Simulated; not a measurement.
**YSn₃ under strains and displacements**

The calculation used DFT PBEsol, scalar-relativistic, plane waves, PAW.

Cutoff 420 eV; k points 10×10×10 on the computed 4-atom cell (Γ-centred); Gaussian smearing, width 0.10 eV; no spin polarisation.

Reference cell:

```yaml
crystal:
  lattice:
    - [0.00000, 3.82079, 3.82079]
    - [3.82079, 0.00000, 3.82079]
    - [3.82079, 3.82079, 0.00000]
  atoms:
    - { symbol: Y, position: [0.00000, 0.00000, 0.00000] }
    - { symbol: Sn, position: [0.50000, 0.50000, 0.50000] }
    - { symbol: Sn, position: [0.25000, 0.25000, 0.25000] }
    - { symbol: Sn, position: [0.75000, 0.75000, 0.75000] }
```

Each variant moves atoms of this cell by the vectors given, if any (Å), and then applies a symmetric strain (tensor components, Cartesian axes). The reference cell isn't relaxed at this level. Energies are per atom at zero smearing, counted from the lowest variant. Pressure is positive in compression.

1. strain (xx yy zz yz xz xy, %) -0.55 -0.55 -0.55 0.00 0.00 0.00
2. strain (xx yy zz yz xz xy, %) 3.08 3.08 3.08 0.00 0.00 0.00
3. strain (xx yy zz yz xz xy, %) 2.04 2.04 2.04 0.00 0.00 0.00
4. strain (xx yy zz yz xz xy, %) -3.02 -3.02 -3.02 0.00 0.00 0.00

| variant | ΔE (meV/atom) | P (GPa) | space group |
| --- | --- | --- | --- |
| 1 | 0.0 | -1.58 | Fm-3m |
| 2 | 77.2 | -5.92 | Fm-3m |
| 3 | 46.4 | -4.92 | Fm-3m |
| 4 | 6.8 | 3.01 | Fm-3m |

Timing: 4 timed runs behind this (PBEsol single point; inputs of 4 atoms) took 17 to 18 s of wall time each, on one thread (processor not recorded). Launch command: `dft run input.yaml --threads 1 --pin off --max-ram 1331MiB --backend cpu --events-out ev --progress --plain --runs-dir out`. The program was a development build.
